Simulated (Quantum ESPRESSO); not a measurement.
# LiTiTe2 (P-3m1) in Quantum ESPRESSO: single point with PBE

Aim: the single point of LiTiTe2 with PBE.

Everything below comes from runs of Quantum ESPRESSO 7.5. Logs are shortened: lines on timing, memory, paths and dates and some standing lists are left out, and cuts for length are marked.

## Step 1: Starting point

It takes space group P-3m1 (No. 164, trigonal). The conventional cell has a = 4.002 Å, b = 4.002 Å, c = 6.879 Å, α = 90.00°, β = 90.00°, γ = 120.00°. Te (site symmetry 3m) is surrounded by 3 Ti at 2.83 Å and 3 Li at 2.93 Å. Around Ti (site symmetry -3m) lie 6 Te at 2.83 Å. Li (site symmetry -3m) has 6 Te at 2.93 Å as nearest neighbours.

The cell comes from a database or a generator and needn't be the stable form of this composition.

## Step 2: Single point, PBE

The input, run.py:

```python
import numpy as np
from ase.calculators.espresso import Espresso, EspressoProfile
import spglib
from ase import Atoms
from ase.io import read

atoms = read('LiTiTe2.cif')
cell, pos, num = spglib.standardize_cell((atoms.cell[:], atoms.get_scaled_positions(), atoms.numbers), to_primitive=True, symprec=1e-4)
atoms = Atoms(numbers=num, cell=cell, scaled_positions=pos, pbc=True)

input_data = {
    'control': {'calculation': 'scf', 'prefix': 'pwscf', 'outdir': './tmp', 'tprnfor': True, 'tstress': True, 'disk_io': 'nowf'},
    'system': {'ecutwfc': 55.0, 'ecutrho': 440.0, 'nbnd': 21, 'occupations': 'smearing', 'smearing': 'fd', 'degauss': 0.00367493},
    'electrons': {'conv_thr': 8e-10, 'electron_maxstep': 120, 'mixing_beta': 0.5},
}
pseudopotentials = {'Te': 'Te_pbe_v1.uspp.F.UPF', 'Li': 'li_pbe_v1.4.uspp.F.UPF', 'Ti': 'ti_pbe_v1.4.uspp.F.UPF'}
profile = EspressoProfile(command='pw.x', pseudo_dir='pseudo')
dft = Espresso(profile=profile, input_data=input_data, pseudopotentials=pseudopotentials, kpts=(8, 8, 4), koffset=(0, 0, 0))
atoms.calc = dft

print(f'energy {atoms.get_potential_energy():.8f} eV')
print('forces (eV/A)')
print(np.round(atoms.get_forces(), 6))
print('stress (eV/A^3, Voigt)')
print(np.round(atoms.get_stress(), 8))
print(f'Fermi level {dft.get_fermi_level():.4f} eV')
```

The input, LiTiTe2.cif:

```cif
data_LiTiTe2
_cell_length_a 4.00214553
_cell_length_b 4.00214553
_cell_length_c 6.87854798
_cell_angle_alpha 90.00000000
_cell_angle_beta 90.00000000
_cell_angle_gamma 120.00000000
_space_group_name_H-M_alt 'P-3m1'
_space_group_name_Hall '-P 3 2"'
_space_group_IT_number 164
loop_
_space_group_symop_operation_xyz
'x,y,z'
'-x,-y,-z'
'-y,x-y,z'
'y,-x+y,-z'
'-x+y,-x,z'
'x-y,x,-z'
'y,x,-z'
'-y,-x,z'
'x-y,-y,-z'
'-x+y,y,z'
'-x,-x+y,-z'
'x,x-y,z'
loop_
_atom_site_label
_atom_site_type_symbol
_atom_site_symmetry_multiplicity
_atom_site_Wyckoff_symbol
_atom_site_fract_x
_atom_site_fract_y
_atom_site_fract_z
_atom_site_occupancy
Te1 Te 2 d 0.6666666667 0.3333333333 0.7613636500 1
Ti1 Ti 1 a 0.0000000000 0.0000000000 0.0000000000 1
Li1 Li 1 b 0.0000000000 0.0000000000 0.5000000000 1
```

Potentials or basis: SSSP 1.3 efficiency PBE.

Started as:

```sh
> OMP_NUM_THREADS=1 python run.py
```

The log of the run:

```text
energy -2543.76323380 eV
forces (eV/A)
[[ 0.        0.       -0.031673]
 [ 0.       -0.        0.031673]
 [ 0.        0.        0.      ]
 [ 0.       -0.        0.      ]]
stress (eV/A^3, Voigt)
[ 0.00797695  0.00797695  0.00023321  0.         -0.          0.        ]
Fermi level 7.5089 eV
```

espresso.pwi:

```text
&CONTROL
   calculation      = 'scf'
   tstress          = .true.
   tprnfor          = .true.
   outdir           = './tmp'
   prefix           = 'pwscf'
   disk_io          = 'nowf'
   pseudo_dir       = 'pseudo'
/
&SYSTEM
   nbnd             = 21
   ecutwfc          = 55.0
   ecutrho          = 440.0
   occupations      = 'smearing'
   degauss          = 0.00367493
   smearing         = 'fd'
   ntyp             = 3
   nat              = 4
   ibrav            = 0
/
&ELECTRONS
   electron_maxstep = 120
   conv_thr         = 8e-10
   mixing_beta      = 0.5
/
&IONS
/
&CELL
/
&FCP
/
&RISM
/
ATOMIC_SPECIES
Te 127.6 Te_pbe_v1.uspp.F.UPF
Ti 47.867 ti_pbe_v1.4.uspp.F.UPF
Li 6.94 li_pbe_v1.4.uspp.F.UPF

K_POINTS automatic
8 8 4  0 0 0

CELL_PARAMETERS angstrom
4.00214553000000 0.00000000000000 0.00000000000000
-2.00107276500000 3.46595969862234 0.00000000000000
0.00000000000000 0.00000000000000 6.87854798000000

ATOMIC_POSITIONS angstrom
Te 2.0010727650 1.1553198995 5.2370763968  
Te -0.0000000000 2.3106397991 1.6414715832  
Ti 0.0000000000 0.0000000000 0.0000000000  
Li 0.0000000000 0.0000000000 3.4392739900
```

espresso.pwo:

```text
This program is part of the open-source Quantum ESPRESSO suite
     for quantum simulation of materials; please cite
         "P. Giannozzi et al., J. Phys.:Condens. Matter 21 395502 (2009);
         "P. Giannozzi et al., J. Phys.:Condens. Matter 29 465901 (2017);
         "P. Giannozzi et al., J. Chem. Phys. 152 154105 (2020);
     in publications or presentations arising from this work. More details at

Warning: card &CELL ignored
Warning: card &FCP ignored
Warning: card &RISM ignored

     Message from routine setup:
     using ibrav=0 with symmetry is DISCOURAGED, use correct ibrav instead

     G-vector sticks info
     --------------------
     sticks:   dense  smooth     PW     G-vecs:    dense   smooth      PW
     Sum        1735     859    253               100437    35515    5577

     Using Slab Decomposition

     bravais-lattice index     =            0
     lattice parameter (alat)  =       7.5630  a.u.
     unit-cell volume          =     643.8871 (a.u.)^3
     number of atoms/cell      =            4
     number of atomic types    =            3
     number of electrons       =        27.00
     number of Kohn-Sham states=           21
     kinetic-energy cutoff     =      55.0000  Ry
     charge density cutoff     =     440.0000  Ry
     scf convergence threshold =      8.0E-10
     mixing beta               =       0.5000
     number of iterations used =            8  plain     mixing
     Exchange-correlation=  SLA  PW   PBX  PBC
                           (   1   4   3   4   0   0   0)

     celldm(1)=   7.562959  celldm(2)=   0.000000  celldm(3)=   0.000000
     celldm(4)=   0.000000  celldm(5)=   0.000000  celldm(6)=   0.000000

     crystal axes: (cart. coord. in units of alat)
               a(1) = (   1.000000   0.000000   0.000000 )
               a(2) = (  -0.500000   0.866025   0.000000 )
               a(3) = (   0.000000   0.000000   1.718715 )

     reciprocal axes: (cart. coord. in units 2 pi/alat)
               b(1) = (  1.000000  0.577350 -0.000000 )
               b(2) = (  0.000000  1.154701  0.000000 )
               b(3) = (  0.000000 -0.000000  0.581830 )

     PseudoPot. # 1 for Te read from file:
     Te_pbe_v1.uspp.F.UPF
[... 203 lines left out ...]
   -50.3123 -39.3632 -26.5979 -26.5979 -26.4741  -4.9482  -3.8149   2.1278
     5.1361   5.1361   6.7129   7.1853   7.1853   7.5242   7.5242   7.5876
     9.7018   9.7018  10.9671  11.2858  13.1313
[... 63 lines left out ...]
   -50.3113 -39.3628 -26.6167 -26.6023 -26.4702  -3.8029  -3.6397   2.5952
     3.0090   4.5077   4.9727   5.3406   5.8203   7.0632   8.1558   8.3536
     9.2162   9.4220  10.7654  11.1743  12.1840

          k = 0.0000-0.5774 0.0000 (  4448 PWs)   bands (ev):

   -50.3111 -39.3627 -26.6199 -26.6031 -26.4695  -3.6537  -3.4800   2.3422
     3.2387   4.0868   4.5843   5.1543   5.3685   7.1710   8.1202   8.3422
     9.2123   9.9003  10.9126  11.6644  12.4552

          k = 0.0000-0.5774 0.1455 (  4426 PWs)   bands (ev):

   -50.3111 -39.3627 -26.6199 -26.6031 -26.4695  -3.6350  -3.4926   2.2291
     2.9716   4.2879   4.9802   5.0504   5.6105   7.0940   8.1172   8.3372
     9.5078   9.5110  10.3712  11.4078  12.5480

          k = 0.0000-0.5774-0.2909 (  4432 PWs)   bands (ev):

   -50.3111 -39.3627 -26.6199 -26.6031 -26.4695  -3.6113  -3.5101   2.1429
     2.7634   4.4868   4.8900   5.5229   5.7753   6.9164   8.1127   8.3306
     9.2017   9.8486  10.5133  10.6745  11.5584

          k = 0.1250 0.2165 0.0000 (  4419 PWs)   bands (ev):
[... 103 lines left out ...]
   -50.3113 -39.3628 -26.6167 -26.6023 -26.4702  -3.8743  -3.5661   2.7528
     3.1928   4.2398   4.8453   5.1268   5.5727   7.2238   8.1356   8.2602
     9.5853   9.9073  10.6074  11.9631  12.1570

          k =-0.1250 0.3608-0.1455 (  4438 PWs)   bands (ev):

   -50.3114 -39.3628 -26.6132 -26.6029 -26.4707  -4.0500  -3.5897   3.1042
     3.4516   4.1149   4.7856   5.1800   5.4595   7.6458   7.9429   8.3119
     9.1294   9.6737  11.5125  12.4271  12.8835

          k =-0.1250 0.5052-0.1455 (  4433 PWs)   bands (ev):

   -50.3111 -39.3627 -26.6181 -26.6048 -26.4695  -3.6395  -3.5001   2.5156
     3.0734   4.3356   4.6702   4.7732   5.1560   7.5470   8.0731   8.2730
     9.1075   9.7211  10.9604  12.0619  12.4322

     the Fermi energy is     7.5089 ev

!    total energy              =    -186.96316559 Ry
     estimated scf accuracy    <          3.2E-10 Ry
     smearing contrib. (-TS)   =      -0.00221169 Ry
     internal energy E=F+TS    =    -186.96095390 Ry

     The total energy is F=E-TS. E is the sum of the following terms:
     one-electron contribution =     -86.99233143 Ry
     hartree contribution      =      50.10496945 Ry
     xc contribution           =     -50.42177018 Ry
     ewald contribution        =     -99.65182173 Ry

     convergence has been achieved in  11 iterations

     negative rho (up, down):  4.158E-04 0.000E+00

     Forces acting on atoms (cartesian axes, Ry/au):

     atom    1 type  1   force =     0.00000000    0.00000000   -0.00123187
     atom    2 type  1   force =     0.00000000   -0.00000000    0.00123187
     atom    3 type  2   force =     0.00000000    0.00000000    0.00000000
     atom    4 type  3   force =     0.00000000   -0.00000000    0.00000000

     Total force =     0.001742     Total SCF correction =     0.000017

     Computing stress (Cartesian axis) and pressure

     negative rho (up, down):  4.158E-04 0.000E+00
          total   stress  (Ry/bohr**3)                   (kbar)     P=       -8.64
  -0.00008688  -0.00000000   0.00000000          -12.78       -0.00        0.00
  -0.00000000  -0.00008688  -0.00000000           -0.00      -12.78       -0.00
   0.00000000  -0.00000000  -0.00000254            0.00       -0.00       -0.37

=------------------------------------------------------------------------------=
   JOB DONE.
=------------------------------------------------------------------------------=
```

Wall time 64 s (1 thread of Arm Neoverse V2, shared host); peak memory 0.44 GiB.

Results:

- Free energy: -2543.7635 eV
- Pressure: -0.9 GPa
- Largest force: 0.032 eV/Å
- Band gap on the k mesh: none (metal or under the smearing width)

Forces in eV/Å, atoms in the order of the input:
```
Te   0.000  0.000 -0.032
Te   0.000  0.000  0.032
Ti   0.000  0.000  0.000
Li   0.000  0.000  0.000
```

Levels at points of the mesh, in eV from the Fermi level:
```
             k point  band 10  band 11  band 12  band 13  band 14  band 15  band 16  band 17
  (0.00, 0.00, 0.00)    -2.37    -0.80    -0.32    -0.32     0.02     0.02     0.08     2.19
 (0.00, 0.00, -0.50)    -2.34    -2.34    -0.41    -0.41    -0.01    -0.01     0.47     2.38
 (0.00, -0.50, 0.00)    -3.42    -2.92    -2.35    -2.14    -0.34     0.61     0.83     1.70
(0.00, -0.50, -0.50)    -3.02    -2.62    -1.99    -1.73    -0.59     0.60     0.82     1.69
```

Spin-orbit coupling is left out, which matters for the levels of Te.

## Step 3: The reference run

An earlier run on the cell as given: functional PBE; potentials or basis SSSP 1.3 efficiency PBE; cutoff 748 eV; density cutoff 5987 eV; k mesh 8 × 8 × 4; occupations fermi-dirac, width 0.05 eV; no spin polarisation.

* Pressure: -0.9 GPa
* Largest force: 0.032 eV/Å
* Band gap on the k mesh: none (metal or under the smearing width)
